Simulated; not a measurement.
# SrN2 (I4/mmm): a single-point run

Wanted: a converged single-point run for SrN2 (I4/mmm), and a check of what comes out. The structure is shown as the input types it.

Computed with an electronic-structure code (DFT PBE, scalar-relativistic, plane waves, PAW, unless a step's input says otherwise).

## 1. The system as given

Symmetry: I4/mmm, No. 139, tetragonal system. Conventional cell: a = 3.845 Å, b = 3.845 Å, c = 6.288 Å, α = 90.00°, β = 90.00°, γ = 90.00°. Sr (site symmetry 4/mmm) is surrounded by 10 N at 2.52 to 2.79 Å. N (site symmetry 4mm) is surrounded by 1 N at 1.25 Å.

Structure file:

```xyz
3
Lattice="-1.9225 1.9225 3.1438 1.9225 -1.9225 3.1438 1.9225 1.9225 -3.1438" Properties=species:S:1:pos:R:3 pbc="T T T"
Sr    0.0000    0.0000    0.0000
N     0.0000    0.0000    2.5190
N     0.0000    0.0000    3.7687
```

## 2. The calculation

input.yaml

```yaml
crystal:
  lattice:
    - [-1.9224652654, 1.9224652654, 3.1438425071]
    - [1.9224652654, -1.9224652654, 3.1438425071]
    - [1.9224652654, 1.9224652654, -3.1438425071]
  atoms:
    - { symbol: Sr, position: [0.0, 0.0, 0.0] }
    - { symbol: "N", position: [0.4006189578, 0.4006189578, 0.0] }
    - { symbol: "N", position: [0.5993810422, 0.5993810422, 0.0] }
basis:
  ecutwfc: 420
  ecutrho_ratio: 4
kpoints:
  mp_grid: { grid: [12, 12, 12] }
hamiltonian:
  xc: pbe
scf:
  occupations: { method: methfessel_paxton, width: 1.0 }
  max_iter: 80
output:
  forces: true
  stress: true
```

On the command line:

```console
> dft run input.yaml --threads 2 --pin off --max-ram 2662MiB --backend cpu --events-out ev --progress --plain --runs-dir out
```

Q: Will this input give a usable result? If not, why, and what should change?

The program finished normally. Convergence says nothing about whether the input makes sense.

Look at the input: scf.occupations.method is methfessel_paxton; scf.occupations.width is 1.0. Occupations are smeared over electronvolts, wider than many features of the bands.

Run again and compare: set scf.occupations.method to gaussian and scf.occupations.width to 0.05.

Of two timed runs behind this (inputs of 3 atoms), the shorter took 2.5 s of wall time and the longer 20 s, on 2 threads of Arm Neoverse V2. For example: PBE single point, 20 s. The hosts were shared, and the program was a development build.
